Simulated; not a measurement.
# Al2O3: the cost of one run

Method: DFT PBEsol, scalar-relativistic, plane waves, PAW.

7 further runs of the same task are left out: 7 set aside as unsound or not needed.

## Step 1: The system as given

It takes space group Cmc2_1 (No. 36, orthorhombic). Conventional cell: a = 9.708 Å, b = 5.530 Å, c = 4.941 Å, α = 90.00°, β = 90.00°, γ = 90.00°. Around Al (site symmetry 1) lie 4 O at 1.69 to 1.81 Å. O (site symmetry m) is surrounded by 2 Al at 1.69 Å. O (site symmetry 1) is surrounded by 3 Al at 1.79 to 1.81 Å.

Coordinates:

```
CELL_PARAMETERS angstrom
4.85415 -2.76495 0.00000
4.85415 2.76495 0.00000
0.00000 0.00000 4.94087
ATOMIC_POSITIONS crystal
Al 0.99265 0.67174 0.93120
Al 0.32826 0.00735 0.93120
Al 0.67174 0.99265 0.43120
Al 0.00735 0.32826 0.43120
O 0.78117 0.21883 0.49135
O 0.89844 0.65882 0.58700
O 0.34118 0.10156 0.58700
O 0.65882 0.89844 0.08700
O 0.10156 0.34118 0.08700
O 0.21883 0.78117 0.99135
```

It goes back to an entry of the Materials Project, which need not be the stable form.

It is the result of an earlier relaxation at this level (volume 13.26 Å³/atom; gap on the mesh: 4.17 eV).

## Step 2: What is varied

The energy is mapped over two homogeneous strains (x along [1 0 0], y along [0 1 0], z along [0 0 1] of the conventional cell).

First coordinate, engineering shear strain xy: 9 values from −30.0 %. Second coordinate, equal normal strain along x and y: 9 values from −15.00 %.

Nothing else is relaxed (fractional coordinates fixed). Energies count from the relaxed crystal. Points are written as (first, second).

## Step 3: Point (−22.5 %, −15.00 %)

Contents of input.yaml:

```yaml
crystal:
  lattice:
    - [4.4370806472, -2.8962992955, 0.0]
    - [3.8149667856, 1.804116547, 0.0]
    - [0.0, 0.0, 4.9408654884]
  atoms:
    - { symbol: Al, position: [0.9926472161, 0.6717424886, 0.9311962135] }
    - { symbol: Al, position: [0.3282575114, 0.0073527839, 0.9311962135] }
    - { symbol: Al, position: [0.6717424886, 0.9926472161, 0.4311962135] }
    - { symbol: Al, position: [0.0073527839, 0.3282575114, 0.4311962135] }
    - { symbol: O, position: [0.7811670664, 0.2188329336, 0.4913481659] }
    - { symbol: O, position: [0.8984411295, 0.6588190404, 0.5869997035] }
    - { symbol: O, position: [0.3411809596, 0.1015588705, 0.5869997035] }
    - { symbol: O, position: [0.6588190404, 0.8984411295, 0.0869997035] }
    - { symbol: O, position: [0.1015588705, 0.3411809596, 0.0869997035] }
    - { symbol: O, position: [0.2188329336, 0.7811670664, 0.9913481659] }
basis:
  ecutwfc: 520.0
kpoints:
  mp_grid: { grid: [6, 6, 6] }
hamiltonian:
  xc: pbesol
  pseudopotentials: { kind: paw, paw: { folder: soft_1 } }
scf:
  occupations: { method: gaussian, width: 0.05 }
output:
  forces: true
  stress: true
  eigenvalues: true
```

The run is started by

```sh
$ dft run input.yaml --threads 4 --pin off --max-ram 8192MiB --backend cpu --events-out ev --progress --plain --runs-dir out
```

Q: Estimate wall time and peak memory on 4 threads of AMD EPYC 9R45 (Zen 5), shared host.

About 2.7 s, with a peak of 0.62 GiB.
